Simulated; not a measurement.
## Calculated with an electronic-structure code: Cs$_{2}$ZrF$_{6}$, settings compared

The command:

```bash
dft run input.yaml --threads 1 --pin off --max-ram 2560MiB --backend cpu --events-out ev --progress --plain --runs-dir out
```

The input file (plane waves):

```yaml
crystal:
  lattice:
    - [3.236237, 5.605323, 0.0]
    - [-3.236237, 5.605323, 0.0]
    - [0.0, 0.0, 5.058828]
  atoms:
    - { symbol: Zr, position: [0.0, 0.0, 0.0] }
    - { symbol: F, position: [0.16, 0.68, 0.198] }
    - { symbol: F, position: [0.16, 0.16, 0.198] }
    - { symbol: F, position: [0.68, 0.16, 0.198] }
    - { symbol: F, position: [0.84, 0.32, 0.802] }
    - { symbol: F, position: [0.32, 0.84, 0.802] }
    - { symbol: F, position: [0.84, 0.84, 0.802] }
    - { symbol: Cs, position: [0.3333, 0.3334, 0.692] }
    - { symbol: Cs, position: [0.6667, 0.6666, 0.308] }
  symmetry: { tolerance: 0.0003 }
kpoints:
  mp_grid: { grid: [3, 3, 4], shift: [0, 0, 0] }
magnetization:
  spin_polarized: false
scf:
  occupations: { method: fermi_dirac }
hamiltonian:
  pseudopotentials: { kind: paw }
  xc: pbe
basis:
  ecutwfc: 420
output:
  forces: true
  stress: true
  eigenvalues: true
```

Origin of the cell: a database entry, scaled a little.

The smearing width isn't typed, so it takes its default of 0.1 eV.

Output of this run (shortened):

```
Warning: the atoms were moved onto the symmetric positions of the space group found under crystal.symmetry.tolerance 3.0e-4 (fractional; no operation is sought that the atoms, as they stand i […]
Pseudopotentials: kind: paw
Pseudopotential: Zr, paw, valence charge 12, recommended cutoff 420 eV (normal), Zr.paw
Pseudopotential: F, paw, valence charge 7, recommended cutoff 420 eV (normal), F.paw
Pseudopotential: Cs, paw, valence charge 9, recommended cutoff 420 eV (normal), Cs.paw
Functional definition: PBE
  exchange = pbe_x(kappa = kappa, mu = beta*pi^2/3)
  correlation = pbe_c(beta = beta)
Crystal: 9 atoms, lattice volume = 183.536 Å³
Basis set: ecut = 420 eV, 3629 PW (Γ), exchange–correlation on 90×90×72 points (8 copies of the dense FFT grid, shifted against one another)
Bands: 45, of which v1, the nominal top of the filled ones, is band 36 counted from 1 (35 counted from 0)
Symmetry: 12 space group operations
[… 8 lines left out …]
Initial density: superposition of atomic densities (neutral atoms: chi_scale 0, normalization atom), corrected by the library's trained network
Functional: x = pbe(κ = 0.804, μ = 0.219515), c = pbe(β = 0.066725)
SCF iter   1: F=—  HF=-20389.472646 eV  Δρ=6.45e-4  dr2=2.97e-4  defer=1
SCF iter   2: F=—  HF=-20389.473183 eV  Δρ=3.69e-4  dr2=9.60e-5  defer=1
SCF iter   3: F=—  HF=-20389.473167 eV  Δρ=1.75e-4  dr2=2.56e-5
SCF iter   4: F=—  HF=-20389.473228 eV  Δρ=6.18e-5  dr2=5.08e-6
SCF iter   5: F=—  HF=-20389.473236 eV  Δρ=1.41e-5  dr2=3.92e-7
SCF iter   6: F=-20389.473236 eV  HF=-20389.473236 eV  Δρ=1.79e-6  dr2=7.34e-9
SCF 1 converged in 6 iterations: F = -20389.473236 eV  dr2 = 7.34e-9
SCF converged after 6 iterations
Free energy (F): -20389.473236 eV
Harris-Foulkes:  -20389.473236 eV  (|F-HF|=9.65e-9)
Internal energy: -20389.473236 eV  (E = F + TS)
E sigma→0 (E₀):  -20389.473236 eV
Fermi energy:    4.685362 eV
--- Per-component energies (eV) ---
  E_band       = -508.686685
  E_kinetic    = 1856.131847
  E_local      = -5842.007240  (includes V_loc(G=0)·N_el)
  E_nonlocal   = 574.405996
  E_hartree    = 2239.130702
  E_xc         = -992.225948
  E_vxc        = -1061.169429  (∫ρ·V_xc dr)
  E_paw        = -14287.618366  (= ΣΔE_a)
  E_vpaw       = -514.323302  (= ΣTr[D̂ρ^β])
  E_aug_tail   = 0.012332  (compensation charges beyond the density's cutoff)
  E_ewald      = -3937.302560
  E_smearing   = -0.000000  (= −TS)
  Σ components = -20389.473236   (vs F -20389.473236, Δ=0.00e0)
--- Forces (eV/Å), atoms counted from 1 ---
  atom   1  Zr     0.000000     0.000000     0.000000
  atom   2  F     -0.534836     0.308788     0.263331
  atom   3  F      0.000000    -0.617575     0.263331
  atom   4  F      0.534836     0.308788     0.263331
  atom   5  F      0.534836    -0.308788    -0.263331
  atom   6  F     -0.534836    -0.308788    -0.263331
  atom   7  F      0.000000     0.617575    -0.263331
  atom   8  Cs     0.000000    -0.000000     0.031665
  atom   9  Cs    -0.000000     0.000000    -0.031665
  max |Σ_I F_I| component: 2.22e-16 eV/Å
--- Stress (GPa, compression-positive) ---
       -1.491013      -0.000000      -0.000000
        0.000000      -1.491013       0.000000
        0.000000       0.000000       1.371544
  P = ⅓ Tr σ = -0.5368 GPa (-5.368 kbar)
```

The same input was run again with these changes:

1. `scf.eigensolver.kind` default → davidson
2. `scf.n_extra_bands` default → 1; `scf.occupations.method` fermi_dirac → cold; `scf.occupations.width` default → 0.025
3. `kpoints.mp_grid.grid` [3, 3, 4] → [4, 4, 6]
4. `total_charge` default → 1; `basis.ecutrho_ratio` default → 8

```json
{"run": "base", "end": "converged", "SCF iterations": "6", "P (GPa)": "-0.54", "max force component (eV/Å)": "0.618", "moment (μB)": "–", "ΔE(σ→0) (meV/atom)": "0"}
{"run": "1", "end": "converged", "SCF iterations": "6", "P (GPa)": "-0.54", "max force component (eV/Å)": "0.618", "moment (μB)": "–", "ΔE(σ→0) (meV/atom)": "0.00"}
{"run": "2", "end": "converged", "SCF iterations": "6", "P (GPa)": "-0.54", "max force component (eV/Å)": "0.618", "moment (μB)": "–", "ΔE(σ→0) (meV/atom)": "0.00"}
{"run": "3", "end": "converged", "SCF iterations": "6", "P (GPa)": "-0.54", "max force component (eV/Å)": "0.618", "moment (μB)": "–", "ΔE(σ→0) (meV/atom)": "0.00"}
{"run": "4", "end": "converged", "SCF iterations": "8", "P (GPa)": "–", "max force component (eV/Å)": "0.508", "moment (μB)": "–", "ΔE(σ→0) (meV/atom)": "–"}
```

Energies are compared only where functional, datasets, charge and starting cell are the same.

Run 4: charged cell with a uniform background, whose pressure depends on convention; no moments, though an odd count or open d shells may carry them; the k mesh is coarse if the cell is a metal.

The base run took 4.2 s on 1 thread of Arm Neoverse V2, on a shared host, peak memory 0.44 GiB, from the program's own first density.
